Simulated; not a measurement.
The calculation used an electronic-structure code, DFT PBE, scalar-relativistic, plane waves, PAW. All cells share a 420 eV cutoff and Γ-centred k meshes spaced at most about 0.3 Å⁻¹ (about 0.25 or finer for metals, 2π included). No spin polarisation.

These are static total energies at zero pressure.

Question: Order these relaxed structures of GeAs by energy, lowest first, with the energy over the lowest of them.
A.

```
Ge As
1.0
    -1.86636    1.86636    3.01974
     1.86636   -1.86636    3.01974
     1.86636    1.86636   -3.01974
Ge As
1 1
Direct
  0.99771 0.99771 0.00000
  0.41629 0.41629 0.00000
```

B.

```
Ge As
1.0
     3.82678    0.00000    0.00000
    -1.89621    8.43497    0.00000
    -0.02048   -2.80439    9.63070
Ge As
6 6
Direct
  0.26182 0.52173 0.20752
  0.73818 0.47827 0.79248
  0.36805 0.73754 0.08190
  0.63195 0.26247 0.91810
  0.93293 0.86513 0.40833
  0.06707 0.13487 0.59167
  0.66472 0.32610 0.17538
  0.33528 0.67390 0.82462
  0.96113 0.92439 0.17653
  0.03886 0.07561 0.82347
  0.34908 0.69537 0.45087
  0.65092 0.30463 0.54913
```

C.

```
Ge As
1.0
     1.71758   -2.35325    0.00000
     1.71758    2.35325    0.00000
     0.00000    0.00000    4.76960
Ge As
1 1
Cartesian
  0.0000 0.0000 0.0000
  1.7176 0.0000 2.3848
```

Answer: B (0 meV/atom), A (100 meV/atom), C (404 meV/atom). Forms: B P-1; A I4mm; C Cmmm. Counting As atoms around Ge (those within 1.25 times the shortest such distance or 1.15 times the sum of covalent radii; a plus sign parts nearer from farther groups; the shortest distance is added where it exceeds 1.18 times the sum of covalent radii): B has Ge 3; A has Ge 5; C has Ge 4+4 from 2.9 Å. B holds Ge–Ge pairs (shortest 2.49 Å) (bonds between like non-metal atoms; other contacts aren't counted). Origin: A, reached from a cell as deposited in COD; B, reached from a Materials Project cell; C, invented.

Weakly bound directions are ill-defined at this level, which has no dispersion term (P-1), and this can change margins and order among such cells. In I4mm, Cmmm an odd number of electrons in the primitive cell allows no gap without spin; a larger cell or a magnetic state could open one. Cells relaxed within their symmetry can be saddle points. Some candidate types were left out of the draw beforehand, so a known form may be missing.
